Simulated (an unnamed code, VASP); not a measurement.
## HBr: VASP beside the unnamed code

```
CELL_PARAMETERS angstrom
3.82263 -2.86110 0.00000
3.82263 2.86110 0.00000
0.00000 0.00000 5.47999
ATOMIC_POSITIONS crystal
H 0.94858 0.05142 0.68569
H 0.05142 0.94858 0.18569
Br 0.77024 0.22976 0.49331
Br 0.22976 0.77024 0.99331
```

Alike in both runs: functional PBE; k mesh 6 × 6 × 4; occupations gaussian, width 0.02 eV; no spin polarisation.

The unnamed code relaxed the structure, and its values are those at the end. VASP's run is a single point on that final structure, the one shown.

```csv
,VASP,unnamed code
version,VASP 6.6.1,unnamed code
potentials or method,"VASP PAW PBE potentials, release 64 (H, Br)","scalar-relativistic, plane waves, PAW"
plane-wave cutoff (eV),520,420
valence electrons in the cell,16,16
```

VASP gave:

```
gap on the k mesh at the Fermi level (eV) : 4.98
least direct gap on the mesh (eV)         : 5.03
pressure (GPa)                            : 0.0
rms of the force components (eV/Å)        : 0.005
```

Q: Estimate the unnamed code's values.

A: gap on the k mesh at the Fermi level (eV): 4.98; least direct gap on the mesh (eV): 5.04; pressure (GPa): 0.0; rms of the force components (eV/Å): 0.001.

The functional is the same, so the differences come from potentials, cutoffs and numerics.

A k mesh can miss the band edges.

Cost of the runs:

|  | VASP | unnamed code |
| --- | --- | --- |
| wall time | not given | 116 s |
| run on | 1 core | 1 thread |
| processor | Intel Xeon Platinum 8488C (Sapphire Rapids) | Arm Neoverse V1 |
| launch command | `mpirun -np 1 vasp_std > vasp.out` | `dft run input.yaml --threads 1 --pin off --max-ram 2048MiB --backend cpu --events-out ev --progress --plain --runs-dir out` |

Each run was timed once on a host shared with other jobs, which can slow it. The unnamed code's time covers its whole relaxation, of 19 steps. The unnamed code was a development build. These times show the scale of the cost.
